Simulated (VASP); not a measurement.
Wanted: the native input for a VASP 6.6.1 run.

```
Task                   : relaxation of cell and atoms
Functional             : LDA
Potentials or basis    : VASP PAW LDA potentials, release 64 (Sb, Mg)
Cutoff                 : 600 eV
k mesh                 : 7 × 7 × 4
Occupations            : fermi-dirac, width 0.05 eV
Spin                   : no spin polarisation
Further INCAR settings : ALGO = Fast; EDIFF = 1e-06; IBRION = 2; EDIFFG = -0.01; NSW = 60; ISIF = 3
```

The structure of Mg3Sb2 lies in POSCAR:

```
Mg3Sb2
1.0
    4.5820000000      0.0000000000      0.0000000000
   -2.2910000000      3.9681284001      0.0000000000
    0.0000000000      0.0000000000      7.2440000000
Sb Mg
2 3
Direct
    0.6666666667      0.3333333333      0.7650000000
    0.3333333333      0.6666666667      0.2350000000
    0.0000000000      0.0000000000      0.0000000000
    0.6666666667      0.3333333333      0.3700000000
    0.3333333333      0.6666666667      0.6300000000
```

One way to write it, as run:

INCAR

```
SYSTEM = Mg3Sb2
ALGO = Fast
EDIFF = 1E-6
EDIFFG = -0.01
ENCUT = 600
IBRION = 2
ISIF = 3
ISMEAR = -1
LASPH = .TRUE.
LCHARG = .FALSE.
LREAL = .FALSE.
LWAVE = .FALSE.
NELM = 80
NSW = 60
PREC = Accurate
SIGMA = 0.05
```

KPOINTS

```
k-points
0
G
  7 7 4
  0 0 0
```

Potentials or basis: VASP PAW LDA potentials, release 64 (Sb, Mg).

Run with:

```bash
$ cat potpaw_LDA.64/Sb/POTCAR potpaw_LDA.64/Mg/POTCAR > POTCAR
$ mpirun -np 1 vasp_std > vasp.out
```

Results of the run:

The relaxed volume is 24.96 Å³/atom. The relaxed cell is a = 4.502 Å, b = 4.502 Å, c = 7.108 Å, α = 90.00°, β = 90.00°, γ = 120.00°. The space group after relaxing (to 0.05 Å) is P-3m1 (No. 164). The energy gained by relaxing is 15.8 meV/atom, the ionic steps are 7 and the pressure after relaxing is -0.1 GPa. The band gap on the k mesh is 0.18 eV, indirect (least direct gap 1.20 eV).

Caveat: spin-orbit coupling is left out, which moves the levels of the heavy elements; an odd mesh through Γ misses points on the zone boundary, where band edges often lie.

Run time: 4.2 min on 1 thread of AMD EPYC 7R13 Processor (Zen 3), with other jobs on the host, peak memory 0.24 GiB.
